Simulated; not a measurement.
# B2Ru: response to biaxial strain in the a-b plane

The task here is to estimate one member of a computed series from the others.

Computed with an electronic-structure code (DFT PBEsol, scalar-relativistic, plane waves, PAW, unless a step's input says otherwise).

2 further runs of the same task are left out: 2 set aside as unsound or not needed.

### The starting structure

The structure is orthorhombic, space group Pmmn (No. 59). The conventional cell has a = 2.852 Å, b = 4.623 Å, c = 4.023 Å, α = 90.00°, β = 90.00°, γ = 90.00°. B (site symmetry m) is surrounded by 3 B at 1.82 to 1.87 Å and 4 Ru at 2.16 to 2.26 Å. Ru (site symmetry mm2) has 8 B at 2.16 to 2.26 Å in its first shell of neighbours.

Structure file:

```
CELL_PARAMETERS angstrom
2.85227 0.00000 0.00000
0.00000 4.62303 0.00000
0.00000 0.00000 4.02304
ATOMIC_POSITIONS crystal
B 0.00000 0.80369 0.36260
B 0.00000 0.19631 0.36260
B 0.50000 0.30369 0.63740
B 0.50000 0.69631 0.63740
Ru 0.00000 0.00000 0.84875
Ru 0.50000 0.50000 0.15125
```

This cell was relaxed beforehand with the same method: volume 8.84 Å³/atom, gap on the mesh none (metal).

The first run:

input.yaml

```yaml
crystal:
  lattice:
    - [2.8522732344, 0.0, 0.0]
    - [0.0, 4.6230258782, 0.0]
    - [0.0, 0.0, 4.0230446506]
  atoms:
    - { symbol: B, position: [0.0, 0.8036906127, 0.3625994578] }
    - { symbol: B, position: [0.0, 0.1963093873, 0.3625994578] }
    - { symbol: B, position: [0.5, 0.3036906127, 0.6374005422] }
    - { symbol: B, position: [0.5, 0.6963093873, 0.6374005422] }
    - { symbol: Ru, position: [0.0, 0.0, 0.8487536213] }
    - { symbol: Ru, position: [0.5, 0.5, 0.1512463787] }
basis:
  ecutwfc: 420
kpoints:
  mp_grid: { grid: [12, 8, 10] }
hamiltonian:
  xc: pbesol
scf:
  occupations: { method: gaussian, width: 0.1 }
output:
  forces: true
  stress: true
  eigenvalues: true
```

The run is started by

```
> dft run input.yaml --threads 1 --pin off --max-ram 2560MiB --backend cpu --events-out ev --progress --plain --runs-dir out
```

Among the steps run: Zero strain; At -1.5 %; The cell strained by +1.5 %; Strain -3.0 %; Strain +3.0 %; Strain -4.5 %; The cell strained by +4.5 %.

One of the session's tables, all rows but one given; the rest of the session is left out.

Lengths are those of the vectors of the cell that was run; stresses in GPa:

| strain (%) | ΔE (meV/atom) | a (Å) | b (Å) | c (Å) |
| --- | --- | --- | --- | --- |
| -4.5 | 81.9 | 2.724 | 4.415 | 4.099 |
| -3.0 | 34.9 | 2.767 | 4.484 | 4.073 |
| -1.5 | 8.4 | 2.809 | 4.554 | 4.048 |
| +0.0 | 0.0 | 2.852 | 4.623 | 4.023 |
| +1.5 | ? | ? | ? | ? |
| +3.0 | 29.5 | 2.938 | 4.762 | 3.975 |
| +4.5 | 63.6 | 2.981 | 4.831 | 3.949 |

Estimate the missing values for strain (%) = +1.5.

Worked estimate for «ΔE (meV/atom)». A straight line through the neighbours (0.0, 0.0) and (3.0, 29.5) gives 0.0 + (29.5 − 0.0) × (1.5 − 0.0) / (3.0 − 0.0) = 14.8; a parabola fitted to 4 rows on both sides gives 7.7.

As computed: ΔE (meV/atom): 7.6; a (Å): 2.895; b (Å): 4.692; c (Å): 3.999. In «ΔE (meV/atom)» the line misses by +7.2 and the parabola by +0.1.

ΔE is over the unstrained cell. Stress in GPa, positive in compression, on the Cartesian axes of the input. 

Wall-clock times with 6 atoms in the input: PBEsol single point, 8.7 s; PBEsol cell relaxation (7 runs), 54 s to 2.4 min each. They ran on one thread of Intel Xeon Platinum 8259CL (Skylake/Cascade Lake) or Intel Xeon Platinum 8488C (Sapphire Rapids). Each time covers all that its run computed. The hosts were shared, so the times are rough. The program was a development build.
